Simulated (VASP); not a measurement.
# NiO2 (P-3m1) in VASP: settings compared, part 2 of 2

VASP 6.6.1.

## 3. Band structure, PBE, collinear spin, ferromagnetic start

The input, POSCAR:

```
NiO2
1.0
    2.7987818650      0.0000000000      0.0000000000
   -1.3993909325      2.4238161948      0.0000000000
    0.0000000000      0.0000000000      4.6182730000
Ni O
1 2
Direct
    0.0000000000      0.0000000000      0.5000000000
    0.3333333333      0.6666666667      0.2939610000
    0.6666666667      0.3333333333      0.7060390000
```

The input, INCAR.step1:

```
SYSTEM = NiO2
  PREC = Accurate
  ENCUT = 520
  EDIFF = 1E-6
  ISMEAR = -1
  SIGMA = 0.05
  LREAL = .FALSE.
  LASPH = .TRUE.
  NELM = 100
  ALGO = Fast
  ISIF = 2
  LWAVE = .FALSE.
  LCHARG = .TRUE.
  ISPIN = 2
  MAGMOM = 1 0 0
  LORBIT = 11
  LMAXMIX = 4
  GGA = PE
```

The input, KPOINTS.step1:

```
Automatic mesh
0
G
  8 8 5
  0 0 0
```

The input, INCAR.step2:

```
SYSTEM = NiO2
  PREC = Accurate
  ENCUT = 520
  EDIFF = 1E-6
  ISMEAR = 0
  SIGMA = 0.05
  LREAL = .FALSE.
  LASPH = .TRUE.
  NELM = 100
  ALGO = Fast
  ISIF = 2
  LWAVE = .FALSE.
  LCHARG = .FALSE.
  ISPIN = 2
  MAGMOM = 1 0 0
  LORBIT = 11
  LMAXMIX = 4
  GGA = PE
  ICHARG = 11
```

The input, KPOINTS.step2:

```
path GMKGALHA,LM,KH
10
line-mode
reciprocal
 0.0000000000  0.0000000000  0.0000000000  G
 0.5000000000  0.0000000000  0.0000000000  M

 0.5000000000  0.0000000000  0.0000000000  M
 0.3333333333  0.3333333333  0.0000000000  K

 0.3333333333  0.3333333333  0.0000000000  K
 0.0000000000  0.0000000000  0.0000000000  G

 0.0000000000  0.0000000000  0.0000000000  G
 0.0000000000  0.0000000000  0.5000000000  A

 0.0000000000  0.0000000000  0.5000000000  A
 0.5000000000  0.0000000000  0.5000000000  L

 0.5000000000  0.0000000000  0.5000000000  L
 0.3333333333  0.3333333333  0.5000000000  H

 0.3333333333  0.3333333333  0.5000000000  H
 0.0000000000  0.0000000000  0.5000000000  A

 0.5000000000  0.0000000000  0.5000000000  L
 0.5000000000  0.0000000000  0.0000000000  M

 0.3333333333  0.3333333333  0.0000000000  K
 0.3333333333  0.3333333333  0.5000000000  H
```

Potentials or basis: VASP PAW PBE potentials, release 64 (Ni, O).

Started as:

```console
> cat potpaw_PBE.64/Ni/POTCAR potpaw_PBE.64/O/POTCAR > POTCAR
> cp INCAR.step1 INCAR
> cp KPOINTS.step1 KPOINTS
> mpirun -np 1 vasp_std > vasp.out
> cp INCAR.step2 INCAR
> cp KPOINTS.step2 KPOINTS
> mpirun -np 1 vasp_std > vasp.out
```

OUTCAR:

```text
SYSTEM = NiO2
   PREC = Accurate
   ENCUT = 520
   EDIFF = 1E-6
   ISMEAR = 0
   LREAL = .FALSE.
   LASPH = .TRUE.
   NELM = 100
   ISIF = 2
   ISPIN = 2
   LORBIT = 11
   GGA = PE
   ICHARG = 11

 ion  position               nearest neighbor table
   1  0.000  0.000  0.500-   2 1.88   3 1.88   3 1.88   2 1.88   3 1.88   2 1.88
   2  0.333  0.667  0.294-   1 1.88   1 1.88   1 1.88
   3  0.667  0.333  0.706-   1 1.88   1 1.88   1 1.88

  LATTYP: Found a hexagonal cell.
 ALAT       =     2.7987818650
 C/A-ratio  =     1.6501010878

  Lattice vectors:

 A1 = (   2.7987818650,   0.0000000000,   0.0000000000)
 A2 = (  -1.3993909325,   2.4238161948,   0.0000000000)
 A3 = (   0.0000000000,   0.0000000000,   4.6182730000)

Analysis of symmetry for initial positions (statically):
=====================================================================
 Subroutine PRICEL returns:
 Original cell was already a primitive cell.

 Routine SETGRP: Setting up the symmetry group for a
 hexagonal supercell.

 Subroutine GETGRP returns: Found 12 space group operations
 (whereof 12 operations were pure point group operations)
 out of a pool of 24 trial point group operations.

The static configuration has the point symmetry D_3d.

Analysis of symmetry for dynamics (positions and initial velocities):
=====================================================================
 Subroutine PRICEL returns:
 Original cell was already a primitive cell.

 Routine SETGRP: Setting up the symmetry group for a
 hexagonal supercell.

 Subroutine GETGRP returns: Found 12 space group operations
 (whereof 12 operations were pure point group operations)
 out of a pool of 24 trial point group operations.

The dynamic configuration has the point symmetry D_3d.

Analysis of structural, dynamic, and magnetic symmetry:
=====================================================================
 Subroutine PRICEL returns:
 Original cell was already a primitive cell.

[... 146 lines left out ...]
  ext. energy  EPLUGINS =         0.00000000
  ---------------------------------------------------
  free energy    TOTEN  =       -17.48823638 eV

  energy without entropy =      -17.48823638  energy(sigma->0) =      -17.48823638

 E-fermi :   2.9872     XC(G=0): -10.7895

 val. band max:        2.6853408123   @ k =   0.0741   0.0741   0.5000
 cond. band min:       3.7614982608   @ k =   0.2778   0.0000   0.5000
 fundamental gap:      1.0761574486
 Fermi energy:         2.9872040348

 spin component 1

 k-point     1 :       0.0000    0.0000    0.0000
  band No.  band energies     occupation
      1     -16.8492      1.00000
      2     -14.4459      1.00000
      3      -3.0373      1.00000
      4      -2.7081      1.00000
      5      -2.7081      1.00000
      6       0.5477      1.00000
[... 435 lines left out ...]
      5      -1.7926      1.00000
      6      -1.1610      1.00000
[... 8 lines left out ...]
     15      17.5482      0.00000
     16      18.0533      0.00000

 [... further k-points ...]

 spin component 2

 k-point     1 :       0.0000    0.0000    0.0000
  band No.  band energies     occupation
      1     -16.8492      1.00000
      2     -14.4459      1.00000
      3      -3.0373      1.00000
      4      -2.7081      1.00000
      5      -2.7081      1.00000
      6       0.5477      1.00000
[... 435 lines left out ...]
      5      -1.7926      1.00000
      6      -1.1610      1.00000
[... 8 lines left out ...]
     15      17.5382      0.00000
     16      18.0384      0.00000

 [... further k-points ...]
[... 5 lines left out ...]
  --------------------------------------------------------------------------------------
  -------------------------------------------------------------------------------------
  Total        1.2821773      1.2821773      0.6832676      0.0000000      0.0000000     -0.0000000
  in kB       65.5707770     65.5707770     34.9424286      0.0000000      0.0000000     -0.0000000
  external PRESSURE =      55.3613275 kB  Pullay stress =       0.0000000 kB

 VOLUME and BASIS-vectors are now :
 -----------------------------------------------------------------------------
  energy-cutoff  :      520.00
  volume of cell :       31.33
      direct lattice vectors                 reciprocal lattice vectors
     2.798781865  0.000000000  0.000000000     0.357298299  0.206286269  0.000000000
    -1.399390933  2.423816195  0.000000000     0.000000000  0.412572538  0.000000000
     0.000000000  0.000000000  4.618273000     0.000000000  0.000000000  0.216531158

 POSITION                                       TOTAL-FORCE (eV/Angst)
 -----------------------------------------------------------------------------------
      0.00000      0.00000      2.30914        -0.000000      0.000000      0.000000
     -0.00000      1.61588      1.35759         0.000000      0.000000      0.412886
      1.39939      0.80794      3.26068         0.000000     -0.000000     -0.412886
 -----------------------------------------------------------------------------------
    total drift:                                0.000000      0.000000      0.000000

  FREE ENERGIE OF THE ION-ELECTRON SYSTEM (eV)
  ---------------------------------------------------
  free  energy   TOTEN  =       -17.4882363845 eV

  energy  without entropy=      -17.4882363845  energy(sigma->0) =      -17.48823638

 total charge

# of ion       s       p       d       tot
------------------------------------------
    1        0.503   0.779   8.229   9.511
    2        1.589   3.323   0.000   4.912
    3        1.589   3.323   0.000   4.912
--------------------------------------------------
tot          3.682   7.425   8.229  19.335

 magnetization (x)

# of ion       s       p       d       tot
------------------------------------------
    1        0.000   0.000  -0.000  -0.000
    2        0.000   0.000   0.000   0.000
    3        0.000   0.000   0.000   0.000
--------------------------------------------------
tot          0.000   0.000  -0.000   0.000
```

OSZICAR.step1:

```text
N       E                     dE             d eps       ncg     rms          rms(c)
DAV:   1     0.153657353622E+03    0.15366E+03   -0.11702E+04  2568   0.161E+03
DAV:   2    -0.130709276147E+02   -0.16673E+03   -0.15849E+03  2896   0.333E+02
DAV:   3    -0.250698556327E+02   -0.11999E+02   -0.11906E+02  3096   0.105E+02
DAV:   4    -0.252115134544E+02   -0.14166E+00   -0.14161E+00  3184   0.121E+01
DAV:   5    -0.252140563712E+02   -0.25429E-02   -0.25425E-02  3168   0.148E+00    0.286E+01
RMM:   6    -0.317107189117E+02   -0.64967E+01   -0.72472E+01  3344   0.106E+02    0.527E+01
RMM:   7    -0.176113771302E+02    0.14099E+02   -0.15345E+01  2648   0.460E+01    0.730E+00
RMM:   8    -0.174470604175E+02    0.16432E+00   -0.15929E+00  2715   0.113E+01    0.318E+00
RMM:   9    -0.174717704511E+02   -0.24710E-01   -0.26954E-01  2959   0.618E+00    0.195E+00
RMM:  10    -0.174501958295E+02    0.21575E-01   -0.79865E-02  3006   0.316E+00    0.415E-01
RMM:  11    -0.174482435350E+02    0.19523E-02   -0.16466E-02  2965   0.114E+00    0.198E-01
RMM:  12    -0.174485013027E+02   -0.25777E-03   -0.36695E-03  3042   0.572E-01    0.109E-01
RMM:  13    -0.174484270016E+02    0.74301E-04   -0.75925E-04  3165   0.243E-01    0.529E-02
RMM:  14    -0.174484605820E+02   -0.33580E-04   -0.24403E-04  3032   0.142E-01    0.459E-02
RMM:  15    -0.174484604053E+02    0.17671E-06   -0.96148E-05  3001   0.120E-01    0.324E-02
RMM:  16    -0.174484519100E+02    0.84953E-05   -0.25773E-05  3032   0.581E-02    0.569E-03
RMM:  17    -0.174484525528E+02   -0.64280E-06   -0.10058E-05  2604   0.220E-02    0.240E-03
RMM:  18    -0.174484527198E+02   -0.16706E-06   -0.11432E-06  1863   0.100E-02
   1 F= -.17448453E+02 E0= -.17448451E+02  d E =-.411709E-05  mag=     0.0000
```

Results:

| Property | Result |
| --- | --- |
| Band gap on the k mesh | 1.00 eV, indirect (least direct gap 1.22 eV) |
| Band gap along the path | 1.08 eV, indirect (least direct gap 1.35 eV) |
| Net moment | 0.00 μB per cell |

Levels at the corners of the path, in eV from the valence-band top:
Spin up:
```tsv
point	band 9	band 10	band 11	band 12	band 13	band 14
Γ	-1.00	-0.67	-0.44	2.20	2.20	7.79
M	-1.76	-1.67	-1.03	1.58	2.16	12.60
M	-1.76	-1.67	-1.03	1.58	2.16	12.60
K	-1.83	-0.75	-0.75	1.33	1.33	14.13
K	-1.83	-0.75	-0.75	1.33	1.33	14.13
Γ	-1.00	-0.67	-0.44	2.20	2.20	7.79
Γ	-1.00	-0.67	-0.44	2.20	2.20	7.79
A	-1.03	-1.03	-0.12	2.24	2.24	9.88
A	-1.03	-1.03	-0.12	2.24	2.24	9.88
L	-1.70	-1.50	-1.11	1.59	2.07	11.90
L	-1.70	-1.50	-1.11	1.59	2.07	11.90
H	-1.82	-0.86	-0.86	1.62	1.62	13.81
H	-1.82	-0.86	-0.86	1.62	1.62	13.81
A	-1.03	-1.03	-0.12	2.24	2.24	9.88
L	-1.70	-1.50	-1.11	1.59	2.07	11.90
M	-1.76	-1.67	-1.03	1.58	2.16	12.60
K	-1.83	-0.75	-0.75	1.33	1.33	14.13
H	-1.82	-0.86	-0.86	1.62	1.62	13.81
```
Spin down:
```
point  band 8  band 9  band 10  band 11  band 12  band 13  band 14  band 15
    Γ   -1.00   -1.00    -0.67    -0.44     2.20     2.20     7.79    11.23
    M   -2.10   -1.76    -1.67    -1.03     1.58     2.16    12.60    13.45
    M   -2.10   -1.76    -1.67    -1.03     1.58     2.16    12.60    13.45
    K   -2.63   -1.83    -0.75    -0.75     1.33     1.33    14.13    15.01
    K   -2.63   -1.83    -0.75    -0.75     1.33     1.33    14.13    15.01
    Γ   -1.00   -1.00    -0.67    -0.44     2.20     2.20     7.79    11.23
    Γ   -1.00   -1.00    -0.67    -0.44     2.20     2.20     7.79    11.23
    A   -1.96   -1.03    -1.03    -0.12     2.24     2.24     9.88    10.05
    A   -1.96   -1.03    -1.03    -0.12     2.24     2.24     9.88    10.05
    L   -1.77   -1.70    -1.50    -1.11     1.59     2.07    11.90    12.98
    L   -1.77   -1.70    -1.50    -1.11     1.59     2.07    11.90    12.98
    H   -2.90   -1.82    -0.86    -0.86     1.62     1.62    13.81    14.84
    H   -2.90   -1.82    -0.86    -0.86     1.62     1.62    13.81    14.84
    A   -1.96   -1.03    -1.03    -0.12     2.24     2.24     9.88    10.05
    L   -1.77   -1.70    -1.50    -1.11     1.59     2.07    11.90    12.98
    M   -2.10   -1.76    -1.67    -1.03     1.58     2.16    12.60    13.45
    K   -2.63   -1.83    -0.75    -0.75     1.33     1.33    14.13    15.01
    H   -2.90   -1.82    -0.86    -0.86     1.62     1.62    13.81    14.84
```

Caveat: the log is that of the step along the path at fixed density, whose energy, stress, charges and moments have no meaning.

## 4. Band structure, PBEsol, collinear spin, ferromagnetic start

POSCAR is that of step 3.

Changes to INCAR.step1 since step 3:

```diff
@@ -17,2 +17,2 @@
   LMAXMIX = 4
-  GGA = PE
+  GGA = PS
```

KPOINTS.step1 is that of step 3.

Changes to INCAR.step2 since step 3:

```diff
@@ -17,3 +17,3 @@
   LMAXMIX = 4
-  GGA = PE
+  GGA = PS
   ICHARG = 11
```

KPOINTS.step2 is that of step 3.

Started as:

```console
> cat potpaw_PBE.64/Ni/POTCAR potpaw_PBE.64/O/POTCAR > POTCAR
> cp INCAR.step1 INCAR
> cp KPOINTS.step1 KPOINTS
> mpirun -np 1 vasp_std > vasp.out
> cp INCAR.step2 INCAR
> cp KPOINTS.step2 KPOINTS
> mpirun -np 1 vasp_std > vasp.out
```

It converged, with:

* Band gap on the k mesh: 0.93 eV, indirect (least direct gap 1.16 eV)
* Band gap along the path: 1.01 eV, indirect (least direct gap 1.29 eV)
* Net moment: 0.00 μB per cell

Levels at the corners of the path, in eV from the valence-band top:
Spin up:
```
point  band 7  band 8  band 9  band 10  band 11  band 12  band 13  band 14  band 15  band 16
    Γ   -2.14   -1.05   -1.05    -0.73    -0.43     2.15     2.15     7.61    10.98    14.84
    M   -2.75   -2.17   -1.74    -1.67    -1.03     1.53     2.10    12.38    13.26    14.01
    M   -2.75   -2.17   -1.74    -1.67    -1.03     1.53     2.10    12.38    13.26    14.01
    K   -3.48   -2.71   -1.82    -0.74    -0.74     1.27     1.27    13.92    14.79    14.80
    K   -3.48   -2.71   -1.82    -0.74    -0.74     1.27     1.27    13.92    14.79    14.87
    Γ   -2.14   -1.05   -1.05    -0.73    -0.43     2.15     2.15     7.61    10.98    14.84
    Γ   -2.14   -1.05   -1.05    -0.73    -0.43     2.15     2.15     7.61    10.98    14.84
    A   -2.14   -2.04   -1.09    -1.09    -0.12     2.19     2.19     9.71     9.85    14.08
    A   -2.14   -2.04   -1.09    -1.09    -0.12     2.19     2.19     9.71     9.85    14.08
    L   -2.66   -1.75   -1.70    -1.56    -1.11     1.54     2.02    11.67    12.80    14.81
    L   -2.66   -1.75   -1.70    -1.56    -1.11     1.54     2.02    11.67    12.80    14.81
    H   -3.39   -2.98   -1.80    -0.85    -0.85     1.56     1.56    13.58    14.69    15.63
    H   -3.39   -2.98   -1.80    -0.85    -0.85     1.56     1.56    13.58    14.69    15.63
    A   -2.14   -2.04   -1.09    -1.09    -0.12     2.19     2.19     9.71     9.85    14.08
    L   -2.66   -1.75   -1.70    -1.56    -1.11     1.54     2.02    11.67    12.80    14.81
    M   -2.75   -2.17   -1.74    -1.67    -1.03     1.53     2.10    12.38    13.26    14.01
    K   -3.48   -2.71   -1.82    -0.74    -0.74     1.27     1.27    13.92    14.79    14.80
    H   -3.39   -2.98   -1.80    -0.85    -0.85     1.56     1.56    13.58    14.69    15.67
```
Spin down:
```tsv
point	band 9	band 10	band 11	band 12	band 13	band 14
Γ	-1.05	-0.73	-0.43	2.15	2.15	7.61
M	-1.74	-1.67	-1.03	1.53	2.10	12.38
M	-1.74	-1.67	-1.03	1.53	2.10	12.38
K	-1.82	-0.74	-0.74	1.27	1.27	13.92
K	-1.82	-0.74	-0.74	1.27	1.27	13.92
Γ	-1.05	-0.73	-0.43	2.15	2.15	7.61
Γ	-1.05	-0.73	-0.43	2.15	2.15	7.61
A	-1.09	-1.09	-0.12	2.19	2.19	9.71
A	-1.09	-1.09	-0.12	2.19	2.19	9.71
L	-1.70	-1.56	-1.11	1.54	2.02	11.67
L	-1.70	-1.56	-1.11	1.54	2.02	11.67
H	-1.80	-0.85	-0.85	1.56	1.56	13.58
H	-1.80	-0.85	-0.85	1.56	1.56	13.58
A	-1.09	-1.09	-0.12	2.19	2.19	9.71
L	-1.70	-1.56	-1.11	1.54	2.02	11.67
M	-1.74	-1.67	-1.03	1.53	2.10	12.38
K	-1.82	-0.74	-0.74	1.27	1.27	13.92
H	-1.80	-0.85	-0.85	1.56	1.56	13.58
```

Caveat: the log is that of the step along the path at fixed density, whose energy, stress, charges and moments have no meaning; the PAW data sets were made with another functional, which shifts forces and pressure a little. Expect the measured gap to be larger: semilocal functionals such as PBEsol lack the derivative discontinuity.

## 5. Band structure, RPBE, collinear spin, ferromagnetic start

POSCAR is that of step 4.

Changes to INCAR.step1 since step 4:

```diff
@@ -17,2 +17,2 @@
   LMAXMIX = 4
-  GGA = PS
+  GGA = RP
```

KPOINTS.step1 is that of step 4.

Changes to INCAR.step2 since step 4:

```diff
@@ -17,3 +17,3 @@
   LMAXMIX = 4
-  GGA = PS
+  GGA = RP
   ICHARG = 11
```

KPOINTS.step2 is that of step 4.

Started as:

```console
> cat potpaw_PBE.64/Ni/POTCAR potpaw_PBE.64/O/POTCAR > POTCAR
> cp INCAR.step1 INCAR
> cp KPOINTS.step1 KPOINTS
> mpirun -np 1 vasp_std > vasp.out
> cp INCAR.step2 INCAR
> cp KPOINTS.step2 KPOINTS
> mpirun -np 1 vasp_std > vasp.out
```

The run converged. Its results:

| Item | Value |
| --- | --- |
| Band gap on the k mesh | 1.04 eV, indirect (least direct gap 1.26 eV) |
| Band gap along the path | 1.12 eV, indirect (least direct gap 1.39 eV) |
| Net moment | 0.00 μB per cell |

Levels at the corners of the path, in eV from the valence-band top:
Spin up:
```tsv
point	band 8	band 9	band 10	band 11	band 12	band 13	band 14	band 15
Γ	-0.98	-0.98	-0.65	-0.43	2.23	2.23	8.01	11.40
M	-2.07	-1.76	-1.66	-1.02	1.61	2.18	12.80	13.64
M	-2.07	-1.76	-1.66	-1.02	1.61	2.18	12.80	13.64
K	-2.60	-1.82	-0.75	-0.75	1.38	1.38	14.41	15.24
K	-2.60	-1.82	-0.75	-0.75	1.38	1.38	14.41	15.24
Γ	-0.98	-0.98	-0.65	-0.43	2.23	2.23	8.01	11.40
Γ	-0.98	-0.98	-0.65	-0.43	2.23	2.23	8.01	11.40
A	-1.89	-1.02	-1.02	-0.13	2.27	2.27	10.02	10.30
A	-1.89	-1.02	-1.02	-0.13	2.27	2.27	10.02	10.30
L	-1.76	-1.69	-1.49	-1.10	1.62	2.10	12.16	13.18
L	-1.76	-1.69	-1.49	-1.10	1.62	2.10	12.16	13.18
H	-2.86	-1.81	-0.85	-0.85	1.66	1.66	14.15	14.97
H	-2.86	-1.81	-0.85	-0.85	1.66	1.66	14.15	14.97
A	-1.89	-1.02	-1.02	-0.13	2.27	2.27	10.02	10.30
L	-1.76	-1.69	-1.49	-1.10	1.62	2.10	12.16	13.18
M	-2.07	-1.76	-1.66	-1.02	1.61	2.18	12.80	13.64
K	-2.60	-1.82	-0.75	-0.75	1.38	1.38	14.41	15.24
H	-2.86	-1.81	-0.85	-0.85	1.66	1.66	14.15	14.97
```
Spin down:
```tsv
point	band 8	band 9	band 10	band 11	band 12	band 13	band 14	band 15
Γ	-0.98	-0.98	-0.65	-0.43	2.23	2.23	8.01	11.40
M	-2.07	-1.76	-1.66	-1.02	1.61	2.18	12.80	13.64
M	-2.07	-1.76	-1.66	-1.02	1.61	2.18	12.80	13.64
K	-2.60	-1.82	-0.75	-0.75	1.38	1.38	14.41	15.24
K	-2.60	-1.82	-0.75	-0.75	1.38	1.38	14.41	15.24
Γ	-0.98	-0.98	-0.65	-0.43	2.23	2.23	8.01	11.40
Γ	-0.98	-0.98	-0.65	-0.43	2.23	2.23	8.01	11.40
A	-1.89	-1.02	-1.02	-0.13	2.27	2.27	10.02	10.30
A	-1.89	-1.02	-1.02	-0.13	2.27	2.27	10.02	10.30
L	-1.76	-1.69	-1.49	-1.10	1.62	2.10	12.16	13.18
L	-1.76	-1.69	-1.49	-1.10	1.62	2.10	12.16	13.18
H	-2.86	-1.81	-0.85	-0.85	1.66	1.66	14.15	14.97
H	-2.86	-1.81	-0.85	-0.85	1.66	1.66	14.15	14.97
A	-1.89	-1.02	-1.02	-0.13	2.27	2.27	10.02	10.30
L	-1.76	-1.69	-1.49	-1.10	1.62	2.10	12.16	13.18
M	-2.07	-1.76	-1.66	-1.02	1.61	2.18	12.80	13.64
K	-2.60	-1.82	-0.75	-0.75	1.38	1.38	14.41	15.24
H	-2.86	-1.81	-0.85	-0.85	1.66	1.66	14.15	14.97
```

Caveat: the log is that of the step along the path at fixed density, whose energy, stress, charges and moments have no meaning; the PAW data sets were made with another functional, which shifts forces and pressure a little.

## 6. The runs side by side

```csv
level,potentials or basis,gap on the mesh (eV),moment (μB)
LDA,"VASP PAW LDA potentials, release 64 (Ni, O)",0.86,0.00
PBE,"VASP PAW PBE potentials, release 64 (Ni, O)",1.00,0.00
PBEsol,"VASP PAW PBE potentials, release 64 (Ni, O)",0.93,0.00
RPBE,"VASP PAW PBE potentials, release 64 (Ni, O)",1.04,0.00
```

Alike in all rows: task band structure; spin collinear, ferromagnetic start; cell as given; k mesh 8 × 8 × 5; cutoff (eV) 520; smearing fermi-dirac 0.05 eV.

Caveats: the PAW data sets were made with another functional, which shifts forces and pressure a little (some runs).

Total energies depend on the potentials used, so only differences within one code and one set of settings carry meaning.
